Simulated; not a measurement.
# TlCl (Pm-3m): a series of runs

One crystal, TlCl, is run at these levels: LDA, revPBE+D4, PBE+D4; tasks: relaxation of cell and atoms.

Everything below comes from runs of the program. Logs are shortened: lines on timing, memory, paths and dates and some standing lists are left out, and cuts for length are marked.

## 1. The crystal as given

The structure is cubic, space group Pm-3m (No. 221). The conventional cell has a = 3.834 Å, b = 3.834 Å, c = 3.834 Å, α = 90.00°, β = 90.00°, γ = 90.00°. Tl (site symmetry m-3m) has 8 Cl at 3.32 Å as nearest neighbours. Cl (site symmetry m-3m) is surrounded by 8 Tl at 3.32 Å.

## 2. Relaxation of cell and atoms, LDA

input.yaml reads:

```yaml
crystal:
  lattice:
    - [3.834, 0.0, 0.0]
    - [0.0, 3.834, 0.0]
    - [0.0, 0.0, 3.834]
  atoms:
    - { symbol: Tl, position: [0.0, 0.0, 0.0] }
    - { symbol: Cl, position: [0.5, 0.5, 0.5] }
kpoints:
  mp_grid: { grid: [7, 7, 7] }
scf:
  occupations: { method: fermi_dirac, width: 0.05 }
hamiltonian:
  xc: lda
  pseudopotentials: { kind: all_electron, lapw: { basis_error: 0.001 } }
output:
  forces: true
  stress: true
relax:
  f_tol: 0.005
  max_steps: 60
  cell: {}
```

Potentials or basis: all-electron LAPW, scalar-relativistic.

The run is started by

```bash
$ dft run input.yaml --threads 1 --pin off --max-ram 3072MiB --backend cpu --events-out ev --progress --plain --runs-dir out
```

Standard output:

```text
Warning: RAYON_NUM_THREADS=1 ignored (pool sized by the plan → 1); use --threads N
The last accepted step is kept in <dir> (removed where the run ends without a failure and the disk answers)
LAPW: plane waves up to 6.388 Å⁻¹, error target 1.0e-3 eV per atom; small_component_spin mean_spin; Cl in spheres of 1.466 Å, 15 of its electrons in bands, Dirac shells []; Tl in spheres of 1.754 Å, 35 of its electrons in bands, Dirac shells [] (how accurate: hamiltonian.pseudopotentials.lapw.basis_error, Limitations)
Engine: dft, x86_64-unknown-linux-gnu
Pseudopotentials: kind: all_electron
Pseudopotential: Tl, LAPW, valence charge 35, lapw/all_electron/scalar/gaussian/Tl, Koelling and Harmon's equation, gaussian nucleus
Pseudopotential: Cl, LAPW, valence charge 15, lapw/all_electron/scalar/gaussian/Cl, Koelling and Harmon's equation, gaussian nucleus
Functional definition: SPW92
  exchange = slater_x
  correlation = pw_c
Crystal: 2 atoms, lattice volume = 56.358 Å³
Basis set: ecut = 155.48191796594796 eV, 251 PW (Γ), exchange–correlation at level 2
Bands: 30, of which v1, the nominal top of the filled ones, is band 25 counted from 1 (24 counted from 0)
Symmetry: 48 space group operations
Space group: Pm-3m (ITA 221), of the structure as read, at distance tolerance 3.8e-5 Å
k-points: 20 of 343
Non-local potential: Tl, projectors of the file, none
Non-local potential: Cl, projectors of the file, none
Initial density: superposition of atomic densities (chi_scale 0.1, normalization cell, long waves kept (reshape's long-wave potential 0.01 eV rms))
Initial wavefunctions: plane waves of lowest kinetic energy (no species holds an atomic orbital)
Functional: x = slater, c = lda
iter 1 solved again at ethr=1.27e-3 eV; its pass at ethr=1.00e-1 eV (dr2=6.36e-1 eV) is discarded
SCF iter   1: F=—  HF=-563003.671541 eV  |F-HF|=—  |Δ(HF+E_count)|=         —  Δρ=2.04e-2  dr2=6.35e-1  ethr=1.27e-3  ⟨swp⟩=2.1  Hψ=3640  notcnv=0
preconditioner: auto → Resta (q_TF=auto, 2.674 Å⁻¹)  ε∞=3.4  [insulator: Δε(μ)=2.912 eV  Ē_g=14.138 eV  σ=0.050 eV  W_gap=1.00  n_scr=18 (ndim 8)  ℏωp=22.1 eV  f_vac=0.042  D(μ)=0.00/eV (n_scr^D=0)  ε∞_Penn≈3.4]
SCF iter   2: F=—  HF=-563003.335703 eV  |F-HF|=—  |Δ(HF+E_count)|=   3.36e-1  Δρ=7.93e-3  dr2=1.07e-1  ethr=1.27e-3  ⟨swp⟩=3.0  Hψ=1868  notcnv=0
[... 40 lines left out ...]
Basis set: ecut = 167.51669637358575 eV, 251 PW (Γ), exchange–correlation at level 2
iter 1 solved again at ethr=1.40e-7 eV; its pass at ethr=1.00e-1 eV (dr2=7.00e-5 eV) is discarded
SCF iter   1: F=—  HF=-563003.367251 eV  |F-HF|=—  |Δ(HF+E_count)|=         —  Δρ=2.35e-4  dr2=7.41e-5  ethr=1.40e-7  ⟨swp⟩=4.9  Hψ=3060  notcnv=0
preconditioner: auto → Resta (q_TF=auto, 2.725 Å⁻¹)  ε∞=3.6  [insulator: Δε(μ)=2.228 eV  Ē_g=14.615 eV  σ=0.050 eV  W_gap=1.00  n_scr=18 (ndim 8)  ℏωp=23.4 eV  f_vac=0.050  D(μ)=0.00/eV (n_scr^D=0)  ε∞_Penn≈3.6]
SCF iter   2: F=—  HF=-563003.367217 eV  |F-HF|=—  |Δ(HF+E_count)|=   3.40e-5  Δρ=9.57e-5  dr2=1.29e-5  ethr=1.40e-7  ⟨swp⟩=2.0  Hψ=1780  notcnv=0
SCF iter   3: F=—  HF=-563003.367214 eV  |F-HF|=—  |Δ(HF+E_count)|=   3.18e-6  Δρ=6.75e-5  dr2=6.77e-6  ethr=2.59e-8  ⟨swp⟩=2.0  Hψ=1780  notcnv=0
iter 4 solved again at ethr=2.65e-10 eV; its pass at ethr=1.35e-8 eV (dr2=1.32e-7 eV) is discarded
SCF iter   4: F=—  HF=-563003.367212 eV  |F-HF|=—  |Δ(HF+E_count)|=   1.69e-6  Δρ=1.28e-5  dr2=1.32e-7  ethr=2.65e-10  ⟨swp⟩=2.0  Hψ=3000  notcnv=0
SCF iter   5: F=—  HF=-563003.367212 eV  |F-HF|=—  |Δ(HF+E_count)|=   9.62e-8  Δρ=4.49e-6  dr2=1.25e-8  ethr=2.64e-10  ⟨swp⟩=2.0  Hψ=1780  notcnv=0
SCF iter   6: F=-563003.367212 eV  HF=-563003.367212 eV  |F-HF|=8.15e-10  |Δ(HF+E_count)|=   5.25e-8  Δρ=1.82e-6  dr2=2.08e-9  ethr=2.50e-11  ⟨swp⟩=2.1  Hψ=1783  notcnv=0
SCF 4 converged in 6 iterations: F = -563003.367212 eV  dr2 = 2.08e-9
relax step   4: F+E_penalty+E_count = -563003.36721190 eV  Δ(F+E_penalty+E_count) = -5.546e-4 eV  max|allowed force component| = 6.163e-32 eV/Å  Δτ_max = 0.0000 Å  P = +0.006 GPa  Ω = 50.395 Å³  (6 SCF iters, accepted)
iter 1 solved again at ethr=7.31e-12 eV; its pass at ethr=1.00e-1 eV (dr2=3.66e-9 eV) is discarded
SCF iter   1: F=—  HF=-563003.367212 eV  |F-HF|=—  |Δ(HF+E_count)|=         —  Δρ=8.31e-7  dr2=3.08e-10  ethr=7.31e-12  ⟨swp⟩=8.4  Hψ=3757  notcnv=0
preconditioner: auto → Resta (q_TF=auto, 2.725 Å⁻¹)  ε∞=3.6  [insulator: Δε(μ)=2.223 eV  Ē_g=14.617 eV  σ=0.050 eV  W_gap=1.00  n_scr=18 (ndim 8)  ℏωp=23.4 eV  f_vac=0.050  D(μ)=0.00/eV (n_scr^D=0)  ε∞_Penn≈3.6]
SCF iter   2: F=-563003.367212 eV  HF=-563003.367212 eV  |F-HF|=6.98e-10  |Δ(HF+E_count)|=   5.70e-8  Δρ=6.18e-7  dr2=2.11e-10  ethr=4.63e-12 (applied; sched 1.00e-12)  ⟨swp⟩=2.0  Hψ=1780  notcnv=0
SCF 5 converged in 2 iterations: F = -563003.367212 eV  dr2 = 2.11e-10
relax step   5: F+E_penalty+E_count = -563003.36721216 eV  Δ(F+E_penalty+E_count) = -2.586e-7 eV  max|allowed force component| = 1.274e-31 eV/Å  Δτ_max = 0.0000 Å  P = +0.006 GPa  Ω = 50.395 Å³  stress off target by 6.43e-3 GPa  SCF on the basis re-selected at this cell (its energy is not comparable with the rows above)  (2 SCF iters)
basis re-selected at this cell: Δ(F+E_penalty+E_count) = -2.586e-7 eV, ΔP = -0.000 GPa vs the last step (what re-selecting the basis moved, after the strain that the cell walked since its last selection, with what the two solves' SCF thresholds leave and, on support functions, any second-order correction that the steps lacked; it is no measure of the basis error at this ecutwfc). This SCF's stress stands 6.43e-3 GPa from its target on what of the cell is left free (relax.cell.stress_tol is 5.00e-2 GPa) and its largest allowed force component is 1.27e-31 eV/Å (relax.f_tol is 5.00e-3 eV/Å): within both
SCF converged after 2 iterations
Free energy (F): -563003.367212 eV
Harris-Foulkes:  -563003.367212 eV  (|F-HF|=6.98e-10)
Internal energy: -563003.367212 eV  (E = F + TS)
E sigma→0 (E₀):  -563003.367212 eV
Fermi energy:    10.620109 eV
--- Per-component energies (eV) ---
  E_band       = -3449.319886
  E_kinetic    = 644603.950605
  E_xc         = -10787.851148
  E_electrostatic = -1196819.466670  (all electrons and nuclei)
  E_smearing   = -0.000000  (= −TS)
  E_closure    = 0.000000  (closes the sum)
  E_atoms      = -562996.363123  (free atoms, spherical and without spin; not in F)
  Σ components = -563003.367212   (vs F -563003.367212, Δ=0.00e0)
  Basis errors (estimates in eV, not in F): energy 2.8e-4 per atom: plane waves 2.7e-4 (1.5e-4 summed), levels above the bands 3.7e-65, relativity 4.5e-9, radial functions 1.6e-5, core shells 8.8e-9; eigenvalues (radial functions only) 8.8e-5; not estimated: angular momenta, meshes, grids; target (lapw.basis_error) 1.0e-3; muffin-tin radii Cl 1.413 Å, Tl 1.690 Å
--- Forces (eV/Å), atoms counted from 1 ---
  atom   1  Tl    -0.00000000    -0.00000000    -0.00000000
  atom   2  Cl     0.00000000     0.00000000    -0.00000000
  max |Σ_I F_I| component: 2.05e-31 eV/Å
--- Stress (GPa, compression-positive) ---
        0.006425       0.000000       0.000000
        0.000000       0.006425      -0.000000
        0.000000      -0.000000       0.006425
  P = ⅓ Tr σ = 0.0064 GPa (0.064 kbar)
--- Relaxed structure (4 steps of the walk, 4 accepted, 1 SCFs on fresh bases) ---
  F+E_penalty+E_count = -563003.36721216 eV   max|allowed force component| = 1.274e-31 eV/Å   (the final SCF, on the basis selected at the relaxed cell)
  cell:  # Å, volume = 50.3952 Å³
    - [3.69371177070412, 1.3481509610710651e-33, -6.7407548053553255e-34]
    - [1.3481509610710651e-33, 3.69371177070412, 0.0]
    - [-8.024708101613482e-34, 0.0, 3.69371177070412]
  atoms:
    - { symbol: Tl, position: [1.4651266747861678e-35, -2.0930381068371107e-36, -1.0465190534190313e-36] }
    - { symbol: Cl, position: [0.5, 0.5, 0.5] }
```

Wall time 38 s (1 thread of Intel Xeon at 2.50GHz (Skylake/Cascade Lake), shared host); peak memory 0.29 GiB.

What came out:

```yaml
Free_energy: -563003.3672 eV
Relaxed_volume: 25.20 Å³/atom
Relaxed_cell: a = 3.694 Å, b = 3.694 Å, c = 3.694 Å, α = 90.00°, β = 90.00°, γ = 90.00°
Space_group_after_relaxing_to_0.05_Å: Pm-3m (No. 221)
Energy_gained_by_relaxing: 32.9 meV/atom
Ionic_steps: 5
Pressure_after_relaxing: 0.0 GPa
Band_gap_on_the_k_mesh: 2.22 eV
```

The path:
```tsv
step	energy change (eV)	largest force (eV/Å)	volume (Å³)
1	0.0000	0.0000	56.36
2	-0.0585	0.0000	52.24
3	-0.0652	0.0000	49.92
4	-0.0657	0.0000	50.40
5	-0.0657	0.0000	50.40
```

Final structure:
```
CELL_PARAMETERS angstrom
3.69371 0.00000 0.00000
0.00000 3.69371 0.00000
0.00000 0.00000 3.69371
ATOMIC_POSITIONS crystal
Tl 0.00000 0.00000 0.00000
Cl 0.50000 0.50000 0.50000
```

Caveat: spin-orbit coupling is left out, which as a rule narrows the gap of such compounds by several tenths of an eV; an odd mesh through Γ misses points on the zone boundary, where band edges often lie; the volume moved by -11 % from the deposited cell, more than functionals usually miss.

## 3. Relaxation of cell and atoms, revPBE+D4

input.yaml, as its differences from that of step 2:

```diff
@@ -13,3 +13,4 @@
 hamiltonian:
-  xc: lda
+  xc: revpbe
+  dispersion: d4
   pseudopotentials: { kind: all_electron, lapw: { basis_error: 0.001 } }
@@ -19,3 +20,3 @@
 relax:
-  f_tol: 0.005
+  f_tol: 0.02
   max_steps: 60
```

Potentials or basis: all-electron LAPW, scalar-relativistic.

The run is started by

```bash
$ dft run input.yaml --threads 1 --pin off --max-ram 3072MiB --backend cpu --events-out ev --progress --plain --runs-dir out
```

It took 87 s on 1 thread of Intel Xeon at 2.50GHz (Skylake/Cascade Lake), shared host; peak memory 0.3 GiB.

The run converged. Its results:

| Item | Value |
| --- | --- |
| Free energy | -563350.8659 eV |
| Relaxed volume | 31.01 Å³/atom |
| Relaxed cell | a = 3.958 Å, b = 3.958 Å, c = 3.958 Å, α = 90.00°, β = 90.00°, γ = 90.00° |
| Space group after relaxing (to 0.05 Å) | Pm-3m (No. 221) |
| Energy gained by relaxing | 135.7 meV/atom |
| Ionic steps | 8 |
| Pressure after relaxing | 0.0 GPa |
| Band gap on the k mesh | 2.77 eV |

The path:
| step | energy change (eV) | largest force (eV/Å) | volume (Å³) |
| --- | --- | --- | --- |
| 1 | 0.0000 | 0.0000 | 56.36 |
| 2 | -0.0602 | 0.0000 | 58.89 |
| 3 | -0.1784 | 0.0000 | 67.80 |
| 4 | -0.2108 | 0.0000 | 65.97 |
| 5 | -0.2693 | 0.0000 | 61.61 |
| 6 | -0.2706 | 0.0000 | 62.31 |
| 7 | -0.2715 | 0.0000 | 62.02 |
| 8 | -0.2715 | 0.0000 | 62.02 |

Final structure:
```cif
data_structure
_symmetry_space_group_name_H-M 'P 1'
_symmetry_Int_Tables_number 1
_cell_length_a 3.9583
_cell_length_b 3.9583
_cell_length_c 3.9583
_cell_angle_alpha 90.000
_cell_angle_beta 90.000
_cell_angle_gamma 90.000
_cell_volume 62.02
loop_
_atom_site_label
_atom_site_type_symbol
_atom_site_fract_x
_atom_site_fract_y
_atom_site_fract_z
_atom_site_occupancy
Tl1 Tl 0.00000 0.00000 0.00000 1
Cl1 Cl 0.50000 0.50000 0.50000 1
```

Caveat: spin-orbit coupling is left out, which as a rule narrows the gap of such compounds by several tenths of an eV; an odd mesh through Γ misses points on the zone boundary, where band edges often lie; the volume moved by +10 % from the deposited cell, more than functionals usually miss.

## 4. Relaxation of cell and atoms, PBE+D4

input.yaml, as its differences from that of step 3:

```diff
@@ -13,3 +13,3 @@
 hamiltonian:
-  xc: revpbe
+  xc: pbe
   dispersion: d4
```

The run is started by

```bash
$ dft run input.yaml --threads 1 --pin off --max-ram 3072MiB --backend cpu --events-out ev --progress --plain --runs-dir out
```

Run time: 85 s. Hardware: 1 thread of Intel Xeon at 2.50GHz (Skylake/Cascade Lake), shared host; peak memory 0.3 GiB.

It converged, with:

```yaml
Free_energy: -563337.0007 eV
Relaxed_volume: 30.83 Å³/atom
Relaxed_cell: a = 3.950 Å, b = 3.950 Å, c = 3.950 Å, α = 90.00°, β = 90.00°, γ = 90.00°
Space_group_after_relaxing_to_0.05_Å: Pm-3m (No. 221)
Energy_gained_by_relaxing: 75.8 meV/atom
Ionic_steps: 10
Pressure_after_relaxing: 0.0 GPa
Band_gap_on_the_k_mesh: 2.65 eV
```

The path:
```tsv
step	energy change (eV)	largest force (eV/Å)	volume (Å³)
1	0.0000	0.0000	56.36
2	-0.0014	0.0000	57.26
3	-0.0024	0.0000	57.65
4	-0.0378	0.0000	59.08
5	-0.1321	0.0000	63.32
6	-0.1484	0.0000	62.23
7	-0.1486	0.0000	61.17
8	-0.1516	0.0000	61.74
9	-0.1517	0.0000	61.65
10	-0.1516	0.0000	61.65
```

Final structure:
```
CELL_PARAMETERS angstrom
3.95044 0.00000 0.00000
0.00000 3.95044 0.00000
0.00000 0.00000 3.95044
ATOMIC_POSITIONS crystal
Tl 0.00000 0.00000 0.00000
Cl 0.50000 0.50000 0.50000
```

Caveat: spin-orbit coupling is left out, which as a rule narrows the gap of such compounds by several tenths of an eV; an odd mesh through Γ misses points on the zone boundary, where band edges often lie.

## 5. The runs side by side

```csv
level,gap on the mesh (eV),pressure (GPa),relaxed volume (Å³/atom)
LDA,2.22,0.0,25.20
revPBE+D4,2.77,0.0,31.01
PBE+D4,2.65,0.0,30.83
```

Alike in all rows: task relaxation of cell and atoms; potentials or basis all-electron LAPW, scalar-relativistic; no spin polarisation; cell relaxed; k mesh 7 × 7 × 7; smearing fermi-dirac 0.05 eV; basis error allowed 0.001 eV/atom.

Caveats: spin-orbit coupling is left out, which as a rule narrows the gap of such compounds by several tenths of an eV; an odd mesh through Γ misses points on the zone boundary, where band edges often lie; the volume moved by -11 % from the deposited cell, more than functionals usually miss (some runs); the volume moved by +10 % from the deposited cell, more than functionals usually miss (some runs).

Compare energies only between runs with the same functional and basis.
